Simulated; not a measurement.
## What a change of settings does to a run on CsH

Structure from Materials Project entry mp-1057286 (possibly hypothetical), not relaxed further.

First run: DFT, r2SCAN, PAW with the program's default frozen-core files, scalar-relativistic.

Command: `dft run input.yaml --threads 1 --pin off --max-ram 2048MiB --backend cpu --events-out ev --progress --plain --runs-dir out` The run took 15 s on 1 thread of Arm Neoverse V2 (shared host), peak memory 0.52 GiB.

```yaml
crystal:
  lattice:
    - [0.0, 3.19125442, 3.19125442]
    - [3.19125442, 0.0, 3.19125442]
    - [3.19125442, 3.19125442, 0.0]
  atoms:
    - { symbol: Cs, position: [0.0, 0.0, 0.0] }
    - { symbol: H, position: [0.5, 0.5, 0.5] }
kpoints:
  mp_grid: { grid: [7, 7, 7] }
  band_path:
    path:
      - [0.0, 0.0, 0.0]
      - [0.5, 0.0, 0.5]
      - [0.625, 0.25, 0.625]
      - [0.375, 0.375, 0.75]
      - [0.0, 0.0, 0.0]
      - [0.5, 0.5, 0.5]
      - [0.5, 0.25, 0.75]
      - [0.5, 0.0, 0.5]
    npoints: 14
scf:
  occupations: { method: fermi_dirac, width: 0.02 }
hamiltonian:
  xc: r2scan
  pseudopotentials: { kind: paw }
output:
  forces: true
  stress: true
  eigenvalues: true
  efg: { contact_densities: true }
  populations: true
  bader: true
  dos: { projected: true, de: 0.2, e_range: [-14, 8] }
  write_density: true
  write_potential: true
  elf: true
  volumetric_format: npy
```

Result: converged; pressure -0.02 GPa; gap on the k mesh 2.91 eV (the mesh can miss the band edges); 6 SCF iterations.

Spin–orbit coupling is left out, though it moves levels of the heavy atoms by tenths of an eV or more.

The input is then changed:

```diff
@@ -23,5 +23,5 @@
   occupations: { method: fermi_dirac, width: 0.02 }
 hamiltonian:
-  xc: r2scan
+  xc: pbe
   pseudopotentials: { kind: paw }
 output:
@@ -31,9 +31,5 @@
   efg: { contact_densities: true }
   populations: true
-  bader: true
-  dos: { projected: true, de: 0.2, e_range: [-14, 8] }
-  write_density: true
-  write_potential: true
-  elf: true
-  volumetric_format: npy
+basis:
+  ecutrho_ratio: 6
```

Task: Predict the outcome of the changed run.

Result: It converged; pressure 0.23 GPa; gap on the k mesh 2.58 eV (the mesh can miss the band edges); 6 SCF iterations.

The results part of its log:

```
SCF 1 converged in 6 iterations: F = -5686.956321 eV  dr2 = 1.97e-8
  greatest PAW one-centre occupation: 0.926 electrons in one spin orbital (limit 2), on the Cs atom at site 0 (counted from 0), in its partial waves of l = 0
NSCF: frozen V_eff on 99 k-points
SCF converged after 6 iterations
Free energy (F): -5686.956321 eV
Harris-Foulkes:  -5686.956321 eV  (|F-HF|=9.09e-9)
Internal energy: -5686.956321 eV  (E = F + TS)
E sigma→0 (E₀):  -5686.956321 eV
Fermi energy:    4.442449 eV
--- Per-component energies (eV) ---
  E_band       = -60.651610
  E_kinetic    = 155.395348
  E_local      = -265.927262  (includes V_loc(G=0)·N_el)
  E_nonlocal   = 31.405319
  E_hartree    = 88.977819
  E_xc         = -183.456391
  E_vxc        = -138.240745  (∫ρ·V_xc dr)
  E_paw        = -5067.121933  (= ΣΔE_a)
  E_vpaw       = -21.238342  (= ΣTr[D̂ρ^β])
  E_aug_tail   = -0.000018  (compensation charges beyond the density's cutoff)
  E_ewald      = -446.229203
  E_smearing   = -0.000000  (= −TS)
  E_closure    = 0.000000  (closes the sum)
  Σ components = -5686.956321   (vs F -5686.956321, Δ=0.00e0)
--- Forces (eV/Å), atoms counted from 1 ---
  atom   1  Cs    -0.00000000     0.00000000    -0.00000000
  atom   2  H      0.00000000    -0.00000000     0.00000000
  max |Σ_I F_I| component: 1.08e-30 eV/Å
--- Stress (GPa, compression-positive) ---
        0.233057       0.000000       0.000000
        0.000000       0.233057      -0.000000
       -0.000000       0.000000       0.233057
  P = ⅓ Tr σ = 0.2331 GPa (2.331 kbar)
--- PAW observables at the nuclei: V_zz in 10²¹ V/m², potentials from the cell's mean, atoms counted from 1 ---
  atom   1  Cs V_zz =    +0.000000   η = 0.0000   by run symmetry: forbidden
            electrostatic potential = -9371.642452 V   contact ρ = 1900610.500739 e/Å³
  atom   2  H  V_zz =    +0.000000   η = 0.0000   by run symmetry: forbidden
            electrostatic potential = -42.018923 V   contact ρ = 2.571617 e/Å³
--- Band table (eV; the first three rows and the last of 20) ---
  k-point 0: bands = ["-18.1525", "-4.6221", "-4.6221", "-4.6221", "1.5755", "8.4981", "8.4981", "8.4981", "9.1415"]
  k-point 1: bands = ["-18.1384", "-4.7972", "-4.6397", "-4.6397", "1.8741", "7.8469", "8.6241", "8.6241", "8.9623"]
  k-point 2: bands = ["-18.1063", "-5.1517", "-4.6785", "-4.6785", "2.5476", "6.6157", "8.4288", "8.4288", "9.3103"]
  k-point 19: bands = ["-18.0538", "-5.1432", "-5.1188", "-4.8733", "2.5873", "7.0679", "7.7506", "8.7733", "10.9350"]
--- Löwdin populations: 2 sites ---
  site symbol       q [e]
     0     Cs      8.3088
     1      H      1.6158
  spilling = 0.007542 (of n_electrons = 10.000000)
```
